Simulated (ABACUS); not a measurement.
# LiBr (Fm-3m) in ABACUS: a series of runs

The runs below take LiBr through single point, relaxation of cell and atoms, with PBE.

Everything below comes from runs of ABACUS 3.10.1. Logs are shortened: lines on timing, memory, paths and dates and some standing lists are left out, and cuts for length are marked.

**1. Starting point**

The structure is cubic, space group Fm-3m (No. 225). The conventional cell has a = 5.501 Å, b = 5.501 Å, c = 5.501 Å, α = 90.00°, β = 90.00°, γ = 90.00°. Around Br (site symmetry m-3m) lie 6 Li at 2.75 Å. Around Li (site symmetry m-3m) lie 6 Br at 2.75 Å.

**2. Single point, PBE**

run_abacus.py reads:

```python
"""ABACUS run from a structure file: ASE reads it, the script writes STRU, KPT and INPUT."""
import re
import subprocess
from ase.io import read
from ase.units import Bohr

atoms = read("LiBr.cif")
atoms = atoms[(-atoms.numbers).argsort(kind="stable")]  # ABACUS lists atoms element by element
pseudo = {'Br': 'Br.upf', 'Li': 'Li.upf'}
orbital = {'Br': 'Br_confined-atom_7au_2s2p1d.orb', 'Li': 'Li_confined-atom_8au_3s1p.orb'}
magmoms = None
kmesh = [7, 7, 7]
params = {
    'suffix': 'LiBr',
    'calculation': 'scf',
    'basis_type': 'lcao',
    'pseudo_dir': './',
    'orbital_dir': './',
    'symmetry': 1,
    'dft_functional': 'pbe',
    'ecutwfc': 100,
    'pseudo_rcut': 10,
    'nspin': 1,
    'nbands': 15,
    'ks_solver': 'scalapack_gvx',
    'smearing_method': 'fd',
    'smearing_sigma': 0.00367493,
    'scf_thr': 1e-07,
    'scf_nmax': 100,
    'mixing_type': 'broyden',
    'mixing_beta': 0.7,
    'cal_force': 1,
    'cal_stress': 1,
    'out_mul': 1,
    'out_chg': 1,
    'out_pot': 2,
    'out_elf': 1,
}

symbols = atoms.get_chemical_symbols()
elements = list(dict.fromkeys(symbols))
lines = ["ATOMIC_SPECIES"] + [f"{e} {atoms.get_masses()[symbols.index(e)]:.4f} {pseudo[e]}" for e in elements]
if orbital:
    lines += ["", "NUMERICAL_ORBITAL"] + [orbital[e] for e in elements]
lines += ["", "LATTICE_CONSTANT", f"{1 / Bohr:.10f}", "", "LATTICE_VECTORS"]
lines += [" ".join(f"{x:.10f}" for x in v) for v in atoms.cell]
lines += ["", "ATOMIC_POSITIONS", "Direct"]
for e in elements:
    lines += ["", e, "0.0", str(symbols.count(e))]
    for i, p in enumerate(atoms.get_scaled_positions(wrap=False)):
        if symbols[i] == e:
            mag = "" if magmoms is None else " mag " + " ".join(str(x) for x in (magmoms[i] if isinstance(magmoms[i], list) else [magmoms[i]]))
            lines.append(" ".join(f"{x:.10f}" for x in p) + " 1 1 1" + mag)
open("STRU", "w").write("\n".join(lines) + "\n")
open("KPT", "w").write("K_POINTS\n0\nGamma\n%d %d %d 0 0 0\n" % tuple(kmesh))
open("INPUT", "w").write("INPUT_PARAMETERS\n" + "".join(f"{k:<20s}{v}\n" for k, v in params.items()))

done = subprocess.run(['mpirun', '-np', '4', 'abacus'])
if done.returncode:
    raise SystemExit(done.returncode)
log = open("OUT.LiBr/running_scf.log").read()
print("final energy (eV):", re.findall(r"FINAL_ETOT_IS (\S+)", log))
```

LiBr.cif reads:

```cif
data_LiBr
_cell_length_a 3.89000654
_cell_length_b 3.89000654
_cell_length_c 3.89000654
_cell_angle_alpha 60.00000000
_cell_angle_beta 60.00000000
_cell_angle_gamma 60.00000000
_space_group_name_H-M_alt 'P1'
_space_group_name_Hall 'P 1'
_space_group_IT_number 1
loop_
_space_group_symop_operation_xyz
'x,y,z'
loop_
_atom_site_label
_atom_site_type_symbol
_atom_site_symmetry_multiplicity
_atom_site_Wyckoff_symbol
_atom_site_fract_x
_atom_site_fract_y
_atom_site_fract_z
_atom_site_occupancy
Br1 Br 1 a 0.5000000000 0.5000000000 0.5000000000 1
Li1 Li 1 a 0.0000000000 0.0000000000 0.0000000000 1
```

Potentials or basis: PseudoDojo NC SR 0.4.1 PBE standard, DZP LCAO (the cutoffs set its grid).

Launch:

```bash
$ OMP_NUM_THREADS=1 python run_abacus.py > log
```

running log:

```text
ABACUS v3.10.1

               Atomic-orbital Based Ab-initio Computation at UStc

 ------------------------------------------------------------------------------------

 READING GENERAL INFORMATION
                           global_out_dir = OUT.LiBr/
                           global_in_card = INPUT
                               pseudo_dir = ./
                              orbital_dir = ./
                                    DSIZE = 4
                                    GSIZE = 1
[... 5 lines left out ...]

 READING ATOM TYPE 1
                               atom label = Br
                      L=0, number of zeta = 2
                      L=1, number of zeta = 2
                      L=2, number of zeta = 1
             number of atom for this type = 1

 READING ATOM TYPE 2
                               atom label = Li
                      L=0, number of zeta = 3
                      L=1, number of zeta = 1
             number of atom for this type = 1

                        TOTAL ATOM NUMBER = 2
DIRECT COORDINATES
    atom                   x                   y                   z     mag                  vx                  vy                  vz
taud_Br1            0.5000000000        0.5000000000        0.5000000000  0.0000        0.0000000000        0.0000000000        0.0000000000
taud_Li1            0.0000000000        0.0000000000        0.0000000000  0.0000        0.0000000000        0.0000000000        0.0000000000

                          Volume (Bohr^3) = 280.888
                             Volume (A^3) = 41.6232

 Lattice vectors: (Cartesian coordinate: in unit of a_0)
             +3.89001                  +0                  +0
               +1.945            +3.36884                  +0
               +1.945            +1.12295            +3.17618
 Reciprocal vectors: (Cartesian coordinate: in unit of 2 pi/a_0)
            +0.257069           -0.148419           -0.104948
                   -0           +0.296838           -0.104948
                   +0                  -0           +0.314844
 The esolver type has been set to : ksdft_lcao

                PAO radial cut off (Bohr) = 10

 Read in pseudopotential file is Br.upf
                     pseudopotential type = NC
          exchange-correlation functional = PBE
                 nonlocal core correction = 1
                        valence electrons = 7
                                     lmax = 2
                           number of zeta = 2
                     number of projectors = 6
                           L of projector = 0
[... 5 lines left out ...]
                PAO radial cut off (Bohr) = 10

 Read in pseudopotential file is Li.upf
                     pseudopotential type = NC
          exchange-correlation functional = PBE
                 nonlocal core correction = 0
                        valence electrons = 3
                                     lmax = 1
                           number of zeta = 2
                     number of projectors = 4
                           L of projector = 0
                           L of projector = 0
                           L of projector = 1
                           L of projector = 1
     initial pseudo atomic orbital number = 6

 SETUP THE ELECTRONS NUMBER
            electron number of element Br = 7
      total electron number of element Br = 7
            electron number of element Li = 3
      total electron number of element Li = 3
            AUTOSET number of electrons:  = 10
                           occupied bands = 5
                                   NLOCAL = 19
                                   NBANDS = 15
                                   NBANDS = 15
                                   NLOCAL = 19

%%%%%%%%%%%%%%%%%%%%%%%%%%%%%%%%%%%%%%%%%%%%%%%%%%%%%%%%%%%%%%%%%%%%%%%%%%%%%%%%%%%%%%%%%%%%%%%%%%%%%%%%%%
 Warning: the number of valence electrons in pseudopotential > 1 for Li: [He] 2s1
 Pseudopotentials with additional electrons can yield (more) accurate outcomes, but may be less efficient.
 If you're confident that your chosen pseudopotential is appropriate, you can safely ignore this warning.
%%%%%%%%%%%%%%%%%%%%%%%%%%%%%%%%%%%%%%%%%%%%%%%%%%%%%%%%%%%%%%%%%%%%%%%%%%%%%%%%%%%%%%%%%%%%%%%%%%%%%%%%%%

 SETUP THE PLANE WAVE BASIS
 energy cutoff for charge/potential (unit:Ry) = 400
            fft grid for charge/potential = [ 48, 48, 48 ]
                        fft grid division = [ 4, 4, 4 ]
        big fft grid for charge/potential = [ 12, 12, 12 ]
                                     nbxx = 432
[... 71 lines left out ...]
K-POINTS REDUCTION ACCORDING TO SYMMETRY
     IBZ    DIRECT_X    DIRECT_Y    DIRECT_Z  WEIGHT  ibz2bz
       1  0.00000000  0.00000000  0.00000000  0.0029       0
       2  0.14285714  0.14285714  0.14285714  0.0233       1
       3  0.28571429  0.28571429  0.28571429  0.0233       2
       4  0.42857143  0.42857143  0.42857143  0.0233       3
       5  0.14285714  0.14285714  0.00000000  0.0175       8
       6  0.28571429  0.14285714  0.28571429  0.0700       9
[... 12 lines left out ...]
      19 -0.42857143  0.42857143  0.14285714  0.0700      74
      20 -0.28571429  0.42857143  0.28571429  0.0700      75

                               nkstot now = 20
[... K-POINTS DIRECT COORDINATES: 20 rows ...]

           k-point number in this process = 20
       minimum distributed K point number = 20
[... stars of the k points ...]

[... K-POINTS CARTESIAN COORDINATES: 20 rows ...]

[... K-POINTS DIRECT COORDINATES: 20 rows ...]

 SETUP PLANE WAVES FOR WAVE FUNCTIONS
     energy cutoff for wavefunc (unit:Ry) = 100
              fft grid for wave functions = [ 48, 48, 48 ]
                    number of plane waves = 5985
                         number of sticks = 433

 PARALLEL PW FOR WAVE FUNCTIONS
     PROC   COLUMNS(POT)             PW
        1            109           1498
        2            108           1495
        3            108           1497
        4            108           1495
 --------------- sum -------------------
        4            433           5985

 SET NONLOCAL PSEUDOPOTENTIAL PROJECTORS
 SET NONLOCAL PSEUDOPOTENTIAL PROJECTORS
 max number of nonlocal projetors among all species is 6

 -------------------------------------------
 SELF-CONSISTENT
 -------------------------------------------

 SETUP SEARCHING RADIUS FOR PROGRAM TO SEARCH ADJACENT ATOMS
                  longest orb rcut (Bohr) = 8
   longest nonlocal projector rcut (Bohr) = 1.94
                     search radius (Bohr) = 19.9
              searching radius is (Bohr)) = 19.9
         searching radius unit is (Bohr)) = 1.89
                         PeriodicBoundary = 1
                        Radius(unit:lat0) = 10.5
                                   glayer = [ 5, 5, 5 ]
                             glayer_minus = [ 4, 4, 4 ]

Find the coordinate range of the input atom(unit:lat0).
                                  min_tau = [ -31.1, -18, -12.7 ]
                                  max_tau = [ 35, 20.2, 14.3 ]
                                BoxNumber = [ 9, 9, 9 ]

 SETUP EXTENDED REAL SPACE GRID FOR GRID INTEGRATION
                          real space grid = [ 48, 48, 48 ]
                 big cell numbers in grid = [ 12, 12, 12 ]
             meshcell numbers in big cell = [ 4, 4, 4 ]
                        extended fft grid = [ 16, 16, 16 ]
                dimension of extened grid = [ 45, 45, 45 ]
                            UnitCellTotal = 125
              Atom number in sub-FFT-grid = 2
    Local orbitals number in sub-FFT-grid = 19
                                ParaV.nnr = 5866
                                 init_chg = atomic

 LCAO ALGORITHM --------------- ION=   1  ELEC=   1--------------------------------

 Density error is 0.0519780425252
----------------------------------------------------------
     Energy           Rydberg                 eV
----------------------------------------------------------
 E_KohnSham     -46.0954162048       -627.1603120662
 E_Harris       -45.9211723258       -624.7896024705
 E_Fermi        0.4348121113         5.9159222725
----------------------------------------------------------
[... 69 lines left out ...]
 Density error is 7.71913179635e-08
----------------------------------------------------------
     Energy           Rydberg                 eV
----------------------------------------------------------
 E_KohnSham     -46.0974535251       -627.1880312318
 E_KS(sigma->0) -46.0974535251       -627.1880312318
 E_Harris       -46.0974530631       -627.1880249454
 E_band         -7.5137206736        -102.2294143409
 E_one_elec     -8.8514193308        -120.4297382864
 E_Hartree      6.5385607685         88.9616831707
 E_xc           -13.8026528584       -187.7947263907
 E_Ewald        -29.9819421044       -407.9252497254
 E_entropy(-TS) -0.0000000000        -0.0000000000
 E_descf        0.0000000000         0.0000000000
 E_exx          0.0000000000         0.0000000000
 E_Fermi        0.4154934706         5.6530786814
----------------------------------------------------------

 charge density convergence is achieved
 final etot is -627.18803123 eV
 EFERMI = 5.6530786814 eV
The vacuum level is 4.4828389364 eV

 STATE ENERGY(eV) AND OCCUPATIONS    NSPIN == 1
 1/20 kpoint (Cartesian) = 0.0000 0.0000 0.0000 (1166 pws)
       1       -42.4165     0.00583090
       2       -11.3845     0.00583090
       3        2.05321     0.00583090
       4        2.05321     0.00583090
       5        2.05321     0.00583090
       6        7.16309    4.46633e-16
       7        14.2782    7.06567e-78
       8        14.2782    7.06567e-78
       9        14.2782    7.06567e-78
      10        14.6614    3.31598e-81
      11        14.6614    3.31598e-81
      12        14.6614    3.31598e-81
      13        16.2752        0.00000
      14        16.2752        0.00000
      15        27.4483        0.00000
[... 71 lines left out ...]
       2       -11.1141       0.139942
       3       0.411969       0.139942
       4        1.61614       0.139942
       5        1.65650       0.139942
       6        9.02907    6.64436e-31
       7        10.5645    3.06061e-44
       8        12.3467    1.01300e-59
       9        12.4185    2.41145e-60
      10        14.7859    6.59871e-81
      11        16.8458        0.00000
      12        18.0564        0.00000
      13        19.8043        0.00000
      14        23.2153        0.00000
      15        24.3821        0.00000

[... levels at 14 further k points ...]

 correction force for each atom along direction 1 is -3.23639e-14
 correction force for each atom along direction 2 is 5.74843e-15
 correction force for each atom along direction 3 is 8.17348e-16
------------------------------------------------------------------------------------------
 TOTAL-FORCE (eV/Angstrom)
------------------------------------------------------------------------------------------
                       Br1         0.0000000000         0.0000000000         0.0000000000
                       Li1         0.0000000000         0.0000000000         0.0000000000
------------------------------------------------------------------------------------------

----------------------------------------------------------------
 TOTAL-STRESS (KBAR)
----------------------------------------------------------------
         4.5345204629        -0.0000000000        -0.0000000000
         0.0000000000         4.5345204629        -0.0000000000
        -0.0000000000         0.0000000000         4.5345204629
----------------------------------------------------------------
 TOTAL-PRESSURE: 4.534520 KBAR

 --------------------------------------------
 !FINAL_ETOT_IS -627.1880312318230608 eV
 --------------------------------------------
```

It took 3 s on 4 MPI ranks of Intel Xeon Platinum 8488C (Sapphire Rapids), shared host; peak memory 0.36 GiB.

What came out:

- Free energy: -627.1880 eV
- Pressure: 0.5 GPa
- Band gap on the k mesh: 5.11 eV, direct
- Mulliken charges: Br -0.58; Li +0.58 e

Levels at points of the mesh, in eV from the valence-band top:
```csv
k point,band 1,band 2,band 3,band 4,band 5,band 6,band 7,band 8,band 9,band 10
"(0.00, 0.00, 0.00)",-44.47,-13.44,0.00,0.00,0.00,5.11,12.22,12.22,12.22,12.61
```

Caveat: the atomic orbitals were generated for these runs and aren't a published set; Mulliken charges move with the basis; the basis of atomic orbitals isn't converged, which shifts pressures, moduli and gaps.

(Part 1 of 2 ends here.)
